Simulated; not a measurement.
CdH2O2: single point with PBE

Crystal: CdH2O2.

```
Cd O H
1.0
     3.51553    0.00000    0.00000
    -1.75776    3.04453    0.00000
     0.00000    0.00000    4.64298
Cd O H
1 2 2
Direct
  0.00389 0.99416 0.00173
  0.31340 0.66199 0.24421
  0.66581 0.33121 0.76348
  0.34207 0.67179 0.45186
  0.67736 0.32920 0.55163
```

The cell comes from a database or a generator and needn't be the stable form of this composition.

The cell isn't the ideal one: atoms moved at random, drawn with an rms of 0.05 Å.

```json
{
 "Program": "unnamed code",
 "Task": "single point",
 "Functional": "PBE",
 "Potentials or basis": "built-in PAW",
 "Cutoff": "420 eV (not typed: the program's choice for these potentials)",
 "k mesh": "9 × 9 × 6",
 "Occupations": "fermi-dirac, width 0.05 eV",
 "Spin": "no spin polarisation"
}
```

```json
{
  "Pressure": "2.9 GPa",
  "Largest force": "0.564 eV/Å",
  "Band gap on the k mesh": "1.71 eV, indirect (least direct gap 2.03 eV)"
}
```

Forces on the atoms (eV/Å):
```
Cd  -0.311  0.086  0.014
O    0.284 -0.038 -0.189
O    0.095 -0.058 -0.553
H   -0.038 -0.027  0.219
H   -0.030  0.037  0.508
```

Stress tensor (GPa, compression positive):
```
 3.44 -0.36  0.58
-0.36  3.67 -0.14
 0.58 -0.14  1.55
```

Levels at points of the mesh, in eV from the valence-band top:
```tsv
k point	band 13	band 14	band 15	band 16	band 17	band 18	band 19	band 20	band 21	band 22
(0.00, 0.00, 0.00)	-4.20	-1.12	-1.00	-0.42	-0.31	1.71	6.26	10.06	12.81	13.08
(0.00, 0.00, -0.50)	-4.92	-1.32	-1.27	-0.12	-0.06	4.35	4.48	10.92	11.26	12.89
```

Run time: 9.6 s on 2 threads of Arm Neoverse V2, with other jobs on the host, peak memory 0.51 GiB.

Caveat: odd divisions of the mesh miss points on the zone boundary, where band edges often lie, so the gap on the mesh can be too wide; the pressure holds a Pulay correction of +0.7 GPa for the finite cutoff. A k mesh can miss the band edges.
